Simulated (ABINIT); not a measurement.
Runs of ABINIT 10.8.3 (patched build) on MnSe. Symmetry: F-43m, No. 216, cubic system. The conventional cell has a = 5.820 Å, b = 5.820 Å, c = 5.820 Å, α = 90.00°, β = 90.00°, γ = 90.00°. Around Mn (site symmetry -43m) lie 4 Se at 2.52 Å. Around Se (site symmetry -43m) lie 4 Mn at 2.52 Å. 

```csv
task,level,potentials or basis,U,cell,k mesh,cutoff (eV),double counting (usepawu),fine-grid cutoff,stop of the response cycle (tolvrs),acoustic sum rule (asr),inner loops (nnsclo),other keys,mesh quality,gap on the mesh (eV),pressure (GPa),moment (μB)
single point,LDA+U,JTH PAW LDA v2.0,Mn d U = 6 eV,cell stretched,6 × 6 × 6,599,2,1197.3 eV,-,-,-,-,not flagged,none,-,4.88
phonons,LDA+U,JTH PAW LDA v2.0,Mn d U = 6 eV,volume scaled by 1.08,"4 × 4 × 4, with 4 shifts",599,2,1197.3 eV,1e-08,2,-,-,not flagged,-,-,4.89
Hubbard U by linear response,PBEsol+U,"unnamed-code PAW PBE default generated set, frozen core",Mn d U = 4 eV,as given,4 × 4 × 4,419,1,838.111 eV,-,-,3,nnsclo = 3,coarse,(a),3.9,5.00
Hubbard U by linear response,LDA+U,JTH PAW LDA v2.0,Mn d U = 0 eV,as given,4 × 4 × 4,599,1,1197.3 eV,-,-,-,-,coarse,none,-,4.72
Hubbard U by linear response,PBEsol+U,"unnamed-code PAW PBE default generated set, frozen core",Mn d U = 0 eV,as given,4 × 4 × 4,419,1,838.111 eV,-,-,-,-,coarse,none,(b),4.88
```

Alike in all rows: spin collinear, ferromagnetic start; smearing fermi-dirac 0.05 eV.

**Question.** Estimate the missing entries.

**Answer.** (a) 0.75; (b) -0.2.

Caveats: some runs use coarse meshes; a cell with one magnetic atom can't hold antiferromagnetic order, which such compounds often take; the shifted atom has its images in every cell, so this scalar value isn't converged in cell size and belongs to these projectors alone (some runs); Libxc's GGAs can fail where the two spin gradients oppose each other (some runs); the PAW data sets were made with another functional, which shifts forces and pressure a little (some runs); the atomic spheres overlap (some runs); the mesh is coarse for a metal's response (some runs).

A k mesh can miss the band edges, and the runs leave out spin-orbit coupling on Se.

A gap of «none» marks a metal or a gap under the smearing width.

The runs don't all hold the same shells in valence.

Cost: 5 timed runs behind this needed 41 s to 13 min of wall time each (median 9.1 min), on one thread of AMD EPYC 7R43 (Zen 3) or Intel Xeon Platinum 8488C (Sapphire Rapids). For example: LDA+U single point (2 atoms), 41 s; LDA+U phonon run, 9.1 min. This isn't a like-for-like benchmark. The hosts were shared with other jobs, which can slow a run.
